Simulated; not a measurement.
## Sn2Ir: the effect of functional

The system is Sn2Ir.

```xyz
3
Lattice="0.0000 3.1690 3.1690 3.1690 0.0000 3.1690 3.1690 3.1690 0.0000" Properties=species:S:1:pos:R:3 pbc="T T T"
Ir    0.0000    0.0000    0.0000
Sn    4.7535    4.7535    4.7535
Sn    1.5845    1.5845    1.5845
```

Alike in all runs:

- Program: an electronic-structure code
- Task: band structure
- Potentials or basis: built-in PAW
- k mesh: 4 × 4 × 4
- Occupations: fermi-dirac, width 0.05 eV
- Spin: no spin polarisation

Question: One run gave: pressure -3.0 GPa. Which functional did it use?
A. r2SCAN
B. PBEsol
C. LDA

Answer: C.

```csv
functional,cutoff,pressure (GPa)
LDA,420 eV,-3.0
PBEsol,420 eV,-0.7
r2SCAN,500 eV,0.5
```

Caveats: all runs use coarse meshes; the PAW data sets come from PBE, with cores solved anew for the run's functional, which leaves a small shift of forces and pressure.

Not every run made on this cell is shown here.

Wall times with 3 atoms in the input: PBEsol band structure, 4.2 s; LDA band structure, 5.9 s; r2SCAN band structure, 8.5 s. They ran on 2 threads of Arm Neoverse V1. The times give a sense of scale, and aren't a controlled comparison. The hosts were shared, and the program was a development build.
